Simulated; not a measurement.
Runs of the program on CrSBr. The structure is orthorhombic, space group Pmmn (No. 59). The conventional cell has a = 3.540 Å, b = 4.755 Å, c = 8.394 Å, α = 90.00°, β = 90.00°, γ = 90.00°. Br (site symmetry mm2) has 2 Cr at 2.51 Å as nearest neighbours. Around Cr (site symmetry mm2) lie 4 S at 2.39 to 2.42 Å and 2 Br at 2.51 Å. Around S (site symmetry mm2) lie 4 Cr at 2.39 to 2.42 Å. The cell is a database's computed one.

```csv
task,level,cell,cutoff (eV),basis error allowed,gap on the mesh (eV),pressure (GPa),moment (μB),largest force (eV/Å)
single point,PBEsol,"atoms moved at random, drawn with an rms of 0.05 Å",297,0.001 eV/atom,0.27,-3.4,6.00,0.80
single point,PBEsol,as given,280,0.001 eV/atom,0.32,-2.9,6.00,0.34
band structure,LDA,as given,258,0.002 eV/atom,(b),(a),6.00,0.50
band structure,r2SCAN,as given,258,0.002 eV/atom,1.07,-0.1,6.00,0.02
band structure,PBEsol,as given,258,0.002 eV/atom,0.32,-2.9,6.00,0.34
```

Alike in all rows: potentials or basis all-electron LAPW, scalar-relativistic; spin collinear, ferromagnetic start; k mesh 8 × 6 × 3; smearing fermi-dirac 0.05 eV.

Estimate the missing entries.

(a) -5.3; (b) 0.16.

Caveats: only a ferromagnetic start was run, and an antiferromagnetic order may lie lower in energy; an odd mesh through Γ misses points on the zone boundary, where band edges often lie (some runs).

A k mesh can miss the band edges, and the runs leave out spin-orbit coupling on Br.

Wall-clock times with 6 atoms in the input: LDA band structure, 96 s; PBEsol band structure, 1.8 min; r2SCAN band structure, 1.8 min; PBEsol single point (2 runs), 4 to 16 min each. They ran on 4 threads of AMD EPYC 7571 or Arm Neoverse V1. Each time covers all that its run computed. The hosts were shared, and the program was a development build.
